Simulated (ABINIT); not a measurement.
TiAu, 2 atoms in the cell. The structure is cubic, space group Pm-3m (No. 221). Conventional cell: a = 3.254 Å, b = 3.254 Å, c = 3.254 Å, α = 90.00°, β = 90.00°, γ = 90.00°. Au (site symmetry m-3m) is surrounded by 8 Ti at 2.82 Å. Ti (site symmetry m-3m) has 8 Au at 2.82 Å as nearest neighbours. Measurements of this composition are mostly on another form, of space group No. 51.

```yaml
Program: ABINIT 10.8.3 (patched build)
Task: single point
Functional: PBEsol
Potentials_or_basis: PseudoDojo NC SR PBEsol v0.4.1 standard
Cutoff: 1143 eV
k_mesh: 8 × 8 × 8
Occupations: fermi-dirac, width 0.05 eV
Spin: no spin polarisation
```

Potentials or basis: PseudoDojo NC SR PBEsol v0.4.1 standard.

Command:

```sh
$ abinit run.abi > log 2>&1
```

Hardware: 1 thread of Intel(R) Xeon(R) 6975P-C (Granite Rapids), with other jobs on the host.

Q: How long does it take, and how much memory?

A: It took 41 s on 1 thread of Intel(R) Xeon(R) 6975P-C (Granite Rapids), on a shared host, peak memory 0.09 GiB. Counts: scf iterations 10, mpi ranks 1, k points 35, bands 20, plane waves 3050.
